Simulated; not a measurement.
All numbers below come from an electronic-structure code, DFT PBE, scalar-relativistic, plane waves, PAW. All cells share a 420 eV cutoff and Γ-centred k meshes spaced at most about 0.3 Å⁻¹ (about 0.25 or finer for metals, 2π included). No spin polarisation.

Each guess is relaxed in cell and atoms at zero pressure, on a coarse mesh first where it starts far from rest and then on a converged one. The steps can't lower the symmetry of the start, but it can rise. Energies are static (0 K, no zero-point motion).

Two unrelaxed guesses for LuH3:

Guess 1.

```yaml
crystal:
  lattice:
    - [2.84372, 0.00000, 0.00000]
    - [0.00000, 2.84372, 0.00000]
    - [0.00000, 0.00000, 2.84372]
  atoms:
    - { symbol: Lu, position: [0.00000, 0.00000, 0.00000] }
    - { symbol: H, position: [0.50000, 0.00000, 0.00000] }
    - { symbol: H, position: [0.00000, 0.50000, 0.00000] }
    - { symbol: H, position: [0.00000, 0.00000, 0.50000] }
```

Guess 2.

```yaml
crystal:
  lattice:
    - [3.51554, 0.00000, 0.00000]
    - [0.00000, 3.51554, 0.00000]
    - [0.00000, 0.00000, 3.21322]
  atoms:
    - { symbol: Lu, position: [0.00000, 0.00000, 0.00000] }
    - { symbol: H, position: [0.00000, 0.50000, 0.50000] }
    - { symbol: H, position: [0.50000, 0.00000, 0.50000] }
    - { symbol: H, position: [0.50000, 0.50000, 0.00000] }
```

**Question.** Which guess leads to the lower structure, and by how much?

**Answer.** Guess 2 ends lower, by 153 meV/atom. Guess 1: Pm-3m at 5.7 Å³/atom → Pm-3m (ReO3 type) at 17.5 Å³/atom; Guess 2: P4/mmm at 9.9 Å³/atom → Pm-3m (Cu3Au (L1_2) type) at 8.3 Å³/atom. Counting H atoms around Lu (those within 1.25 times the shortest such distance or 1.15 times the sum of covalent radii), the end of guess 1 has Lu 6 and the end of guess 2 has Lu 12. End of guess 1. Conventional cell: a = 4.123 Å. Around Lu lie 6 H at 2.06 Å; H is surrounded by 2 Lu at 2.06 Å. End of guess 2. Conventional cell: a = 3.220 Å. Lu is surrounded by 12 H at 2.28 Å; around H lie 4 Lu at 2.28 Å and 8 H at 2.28 Å.

Ends held by symmetry can be saddle points. Neither end is the lowest form computed: that has space group P-3c1 (No. 165), is reached from a Materials Project cell and lies 214 meV/atom below the better end. With hydrogen, zero-point motion can shift such differences by 10 meV/atom or more. Some types were kept out of the candidates beforehand, so the set may lack a known form.
